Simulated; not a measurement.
# WC under changes of volume

One of the cells (10.542 Å³/atom); the others are scaled copies at fixed shape and fractional positions:

```
CELL_PARAMETERS angstrom
0.00000 2.19268 2.19268
2.19268 0.00000 2.19268
2.19268 2.19268 0.00000
ATOMIC_POSITIONS crystal
W 0.00000 0.00000 0.00000
C 0.50000 0.50000 0.50000
```

Measurements of this composition are mostly on another form, of space group No. 187.

| Property | Result |
| --- | --- |
| Program | unnamed code |
| Functional | r2SCAN |
| Potentials or basis | all-electron LAPW, scalar-relativistic |
| Cutoff | 336 eV (chosen from the basis error) |
| Basis error allowed | 0.001 eV/atom |
| k mesh | 10 × 10 × 10 |
| Occupations | fermi-dirac, width 0.05 eV |
| Spin | no spin polarisation |

```csv
volume (Å³/atom),energy over the lowest point (meV/atom),pressure (GPa)
9.910,28.24,20.0
10.120,8.29,10.6
10.331,0.00,2.2
10.542,?,?
10.753,13.77,-12.1
10.964,33.82,-18.2
11.175,61.48,-23.7
```

Question: What does the run at 10.542 Å³/atom give?

Answer: Energy over the lowest point 2.17 meV/atom; pressure -5.3 GPa.

Worked out: A Birch-Murnaghan fit of order 3 (a polynomial in V^(-2/3)) to the other rows has its minimum at 10.39 Å³/atom with B0 = V·E''(V) = 381 GPa and B' = 4.4. It gives 2.16 meV/atom at 10.542 Å³/atom, against the run's 2.17, and -dE/dV = -5.4 GPa, against -5.3.

Energies are extrapolated to zero smearing.

Timing: 7 timed runs behind this (r2SCAN single point; inputs of 2 atoms) needed 15 to 16 s of wall time each (median 15 s), on one thread of Arm Neoverse V1. Launch command: `dft run input.yaml --threads 1 --pin off --max-ram 3072MiB --backend cpu --events-out ev --progress --plain --runs-dir out`. The hosts were shared, and the program was a development build.
